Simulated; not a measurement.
# ZrO2: rattled cells

The task, for ZrO2: see what random moves of the atoms cost.

The COD entry's cell or inner coordinates are ideal or old and differ from later refinements, so a difference from it is no clean test against experiment.

Computed with an electronic-structure code (DFT r2SCAN, scalar-relativistic, plane waves, PAW, unless a step's input says otherwise).

## (1) Starting point

It takes space group Fm-3m (No. 225, cubic). Conventional cell: a = 5.070 Å, b = 5.070 Å, c = 5.070 Å, α = 90.00°, β = 90.00°, γ = 90.00°. Zr (site symmetry m-3m) has 8 O at 2.20 Å in its first shell of neighbours. O (site symmetry -43m) has 4 Zr at 2.20 Å in its first shell of neighbours.

As a file:

```cif
data_structure
_symmetry_space_group_name_H-M 'P 1'
_symmetry_Int_Tables_number 1
_cell_length_a 5.0700
_cell_length_b 5.0700
_cell_length_c 5.0700
_cell_angle_alpha 90.000
_cell_angle_beta 90.000
_cell_angle_gamma 90.000
_cell_volume 130.32
loop_
_atom_site_label
_atom_site_type_symbol
_atom_site_fract_x
_atom_site_fract_y
_atom_site_fract_z
_atom_site_occupancy
Zr1 Zr 0.00000 0.50000 0.50000 1
Zr2 Zr 0.50000 0.00000 0.50000 1
Zr3 Zr 0.50000 0.50000 0.00000 1
Zr4 Zr 0.00000 0.00000 0.00000 1
O1 O 0.25000 0.25000 0.25000 1
O2 O 0.75000 0.75000 0.25000 1
O3 O 0.75000 0.25000 0.75000 1
O4 O 0.25000 0.75000 0.75000 1
O5 O 0.75000 0.75000 0.75000 1
O6 O 0.25000 0.25000 0.75000 1
O7 O 0.25000 0.75000 0.25000 1
O8 O 0.75000 0.25000 0.25000 1
```

The cell is taken as given, not relaxed at this level.

## (2) The reference cell

The cell is repeated 4 times, 12 atoms in all. The reference gives a free energy of -21352.2236 eV, pressure 3.01 GPa, largest force 0.000 eV/Å and gap on the mesh 3.92 eV. It was computed beforehand with the settings of the runs below.

## (3) Next: rattled cells

All atoms are moved at random with no net shift, in some cells together with a random strain.

## (4) rms move = 0.201 Å

Input file input.yaml:

```yaml
crystal:
  lattice:
    - [5.159191844, -0.0511220363, 0.1661825217]
    - [0.0511220363, -5.1252169921, 0.1418004654]
    - [-0.1661825217, 0.1418004654, -4.8947708595]
  atoms:
    - { symbol: Zr, position: [0.0103220209, 0.4914140886, 0.4584640654] }
    - { symbol: Zr, position: [0.505304304, 0.0447268844, 0.4591100411] }
    - { symbol: Zr, position: [0.4984494505, 0.4399464441, 0.0206018044] }
    - { symbol: Zr, position: [-0.0126250021, -0.0068780711, 0.026298172] }
    - { symbol: O, position: [0.2761192821, 0.2909005075, 0.2634616296] }
    - { symbol: O, position: [0.751718222, 0.7605441859, 0.2713577587] }
    - { symbol: O, position: [0.7189830603, 0.2379473719, 0.7488312861] }
    - { symbol: O, position: [0.2463861198, 0.7332405079, 0.7141784271] }
    - { symbol: O, position: [0.7407479715, 0.7397201165, 0.7509194516] }
    - { symbol: O, position: [0.2370169022, 0.2584320687, 0.771269141] }
    - { symbol: O, position: [0.2634194662, 0.7616588146, 0.2364433326] }
    - { symbol: O, position: [0.7641582025, 0.2483470811, 0.2790648904] }
basis:
  ecutwfc: 500
kpoints:
  mp_grid: { grid: [6, 6, 6] }
hamiltonian:
  xc: r2scan
scf:
  occupations: { method: gaussian, width: 0.05 }
output:
  forces: true
  stress: true
  eigenvalues: true
```

On the command line:

```
$ dft run input.yaml --threads 1 --pin off --max-ram 2560MiB --backend cpu --events-out ev --progress --plain --runs-dir out
```

Standard output, shortened:

```text
Warning: RAYON_NUM_THREADS=1 ignored (pool sized by the plan → 1); use --threads N
[...]
Pseudopotentials: kind: paw
Pseudopotential: Zr, paw, valence charge 12, recommended cutoff 500 eV (meta_gga), Zr.paw
Pseudopotential: O, paw, valence charge 6, recommended cutoff 500 eV (meta_gga), O.paw
Functional definition: r2SCAN
[...]
Crystal: 12 atoms, lattice volume = 129.172 Å³
Basis set: ecut = 500 eV, 3299 PW (Γ), exchange–correlation on 160×160×144 points (64 copies of the dense FFT grid, shifted against one another)
Bands: 60, of which v1, the nominal top of the filled ones, is band 48 counted from 1 (47 counted from 0)
Symmetry: 1 space group operations
Space group: P1 (ITA 1), of the structure as read, at distance tolerance 5.1e-5 Å
k-points: 112 of 216 (time reversal used)
[...]
SCF iter   1: F=—  HF=-21346.354961 eV  |F-HF|=—  |Δ(HF+E_count)|=         —  Δρ=2.04e-2  dr2=7.63e-1  dr2_τ=9.41e-1  ethr=1.77e-3  ⟨swp⟩=6.2  Hψ=24188  notcnv=0  defer=48
[...]
SCF iter   9: F=-21346.573668 eV  HF=-21346.573668 eV  |F-HF|=3.34e-8  |Δ(HF+E_count)|=   5.65e-8  Δρ=7.64e-6  dr2=7.35e-8  dr2_τ=6.40e-9  ethr=1.04e-10  ⟨swp⟩=8.9  Hψ=29565  notcnv=0
[...]
SCF converged after 9 iterations
Free energy (F): -21346.573668 eV
[...]
E sigma→0 (E₀):  -21346.573668 eV
Fermi energy:    14.572508 eV
[...]
--- Forces (eV/Å), atoms counted from 1 ---
  atom   1  Zr     1.29839102    -7.85856704    -7.34324293
  atom   2  Zr    -0.45398941     7.51717269    -6.08198643
  atom   3  Zr     1.17204952    -8.09240620     6.05157983
  atom   4  Zr    -0.03201485     4.80677660     5.43324146
  atom   5  O     -1.88551295     2.55251050    -0.11148172
  atom   6  O      0.76155284    -0.00093240     1.44484790
  atom   7  O      1.75462905    -0.39021806    -1.89274494
  atom   8  O     -0.40287291    -0.76535491    -1.20182544
[...]
--- Stress (GPa, compression-positive) ---
       19.236445      -1.949916      -0.811686
       -1.949915      14.584787      -0.067721
       -0.811685      -0.067720      31.974502
  P = ⅓ Tr σ = 21.9319 GPa (219.319 kbar)
--- Band table (eV; the first three rows and the last of 112) ---
[...]
```

Run time: 5.3 min. Hardware: 1 thread of Intel Xeon at 2.50GHz (Skylake/Cascade Lake), shared host; peak memory 1.1 GiB.

## (5) At rms move = 0.267 Å

Input file input.yaml:

```yaml
crystal:
  lattice:
    - [5.0315117077, -0.0261944873, -0.0251909352]
    - [0.0261944873, -5.1705402691, -0.0023079532]
    - [0.0251909352, -0.0023079532, -5.085168797]
  atoms:
    - { symbol: Zr, position: [0.0308517103, 0.5153326647, 0.4359762881] }
    - { symbol: Zr, position: [0.4963367965, -0.0519918721, 0.4939049628] }
    - { symbol: Zr, position: [0.4909812709, 0.5037902607, -0.0256778467] }
    - { symbol: Zr, position: [0.0553695948, 0.0082451051, -0.0121933947] }
    - { symbol: O, position: [0.2768031279, 0.2025101519, 0.2580604904] }
    - { symbol: O, position: [0.7607442368, 0.7555069058, 0.2582596088] }
    - { symbol: O, position: [0.7022408478, 0.3049435281, 0.7495819584] }
    - { symbol: O, position: [0.2759428854, 0.7571673382, 0.717282612] }
    - { symbol: O, position: [0.7403078878, 0.7484917656, 0.7598839938] }
    - { symbol: O, position: [0.2534718854, 0.2650204974, 0.7762988814] }
    - { symbol: O, position: [0.2181291156, 0.7580482637, 0.2639782329] }
    - { symbol: O, position: [0.6988206408, 0.2329353909, 0.3246442127] }
basis:
  ecutwfc: 500
kpoints:
  mp_grid: { grid: [6, 6, 6] }
hamiltonian:
  xc: r2scan
scf:
  occupations: { method: gaussian, width: 0.05 }
output:
  forces: true
  stress: true
  eigenvalues: true
```

On the command line:

```
$ dft run input.yaml --threads 1 --pin off --max-ram 2560MiB --backend cpu --events-out ev --progress --plain --runs-dir out
```

Standard output, shortened:

```text
Warning: RAYON_NUM_THREADS=1 ignored (pool sized by the plan → 1); use --threads N
[...]
Pseudopotentials: kind: paw
Pseudopotential: Zr, paw, valence charge 12, recommended cutoff 500 eV (meta_gga), Zr.paw
Pseudopotential: O, paw, valence charge 6, recommended cutoff 500 eV (meta_gga), O.paw
Functional definition: r2SCAN
[...]
Crystal: 12 atoms, lattice volume = 132.287 Å³
Basis set: ecut = 500 eV, 3339 PW (Γ), exchange–correlation on 160×160×160 points (64 copies of the dense FFT grid, shifted against one another)
Bands: 60, of which v1, the nominal top of the filled ones, is band 48 counted from 1 (47 counted from 0)
Symmetry: 1 space group operations
Space group: P1 (ITA 1), of the structure as read, at distance tolerance 5.1e-5 Å
k-points: 112 of 216 (time reversal used)
[...]
SCF converged after 9 iterations
Free energy (F): -21345.084392 eV
[...]
E sigma→0 (E₀):  -21345.084392 eV
Fermi energy:    14.090204 eV
[...]
--- Forces (eV/Å), atoms counted from 1 ---
  atom   1  Zr    -6.41489257     6.04430279    -6.01636410
  atom   2  Zr     5.43489824    -4.30483845     0.83376058
  atom   3  Zr     3.42265229     0.87221660    -1.16280279
  atom   4  Zr    -4.53351338    -0.56377945     0.62557117
  atom   5  O     -3.87864259    -2.86287159     0.84424561
  atom   6  O     -0.86485585     1.34838543     1.32887683
  atom   7  O      3.33179301     2.76802695    -1.70493110
  atom   8  O     -4.83601709     2.19729326    -4.39881652
[...]
--- Stress (GPa, compression-positive) ---
       27.190116      -9.415812       5.858504
       -9.415810      18.669859      -7.512423
        5.858507      -7.512426      23.563508
  P = ⅓ Tr σ = 23.1412 GPa (231.412 kbar)
--- Band table (eV; the first three rows and the last of 112) ---
[...]
```

Wall time 5.4 min (1 thread of Intel Xeon at 2.50GHz (Skylake/Cascade Lake), shared host); peak memory 1.1 GiB.

## (6) All points together

The scan, with free energies counted from the undisturbed cell:

```tsv
rms move (Å)	ΔE (meV/atom)	largest force (eV/Å)	shortest distance (Å)	pressure (GPa)	gap on the mesh (eV)
0.000	0.0	0.00	2.19	3.0	3.92
0.201	470.8	10.83	1.91	21.9	1.75
0.267	594.9	10.67	1.80	23.1	2.19
```

## (7) What came out

| quantity | value |
| --- | --- |
| costliest cell | 594.9 meV/atom at an rms move of 0.267 Å |

**Reading.** The cost runs from 470.8 to 594.9 meV/atom. Energy over the square of the rms move lies between 8.3 and 11.7 eV/Å² per atom; a harmonic solid under isotropic random moves would keep it roughly constant, while strain and close contacts change it. The gap on the mesh stays between 1.75 and 3.92 eV.
